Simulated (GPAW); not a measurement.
Crystal: ScF3.

```
CELL_PARAMETERS angstrom
4.01245 0.00000 0.00000
0.00000 4.01245 0.00000
0.00000 0.00000 4.01245
ATOMIC_POSITIONS crystal
Sc 0.00000 0.00000 0.00000
F 0.00000 0.00000 0.50000
F 0.00000 0.50000 0.00000
F 0.50000 0.00000 0.00000
```

Base run:

| Item | Value |
| --- | --- |
| Program | GPAW 26.7.0 |
| Functional | revPBE |
| Potentials or basis | the program's PAW data sets (release 1.2.1) made for this functional |
| Cutoff | 800 eV |
| Basis | pw |
| k mesh | 7 × 7 × 7 |
| Occupations | fermi-dirac, width 0.05 eV |
| Spin | no spin polarisation |

Its results: band gap on the k mesh 6.40 eV, indirect (least direct gap 6.89 eV); pressure 4.8 GPa.

Task: The run is repeated on the same cell with these changes: functional from revPBE to r2SCAN; potentials or basis from the program's PAW data sets (release 1.2.1) made for this functional to GPAW PAW data sets (gpaw-data 1.2.1). What comes out?

Result: Band gap on the k mesh 7.09 eV, indirect (least direct gap 7.59 eV); pressure -0.2 GPa.

Caveats: the PAW data sets were made with another functional, which shifts forces and pressure a little (some runs).

Wall times with 4 atoms in the input: revPBE band structure, 2.1 min on one thread of Arm Neoverse V1; r2SCAN band structure, 4.7 min on one thread of Arm Neoverse V2. Each time covers all that its run computed. The hosts were shared with other jobs, which can slow a run.
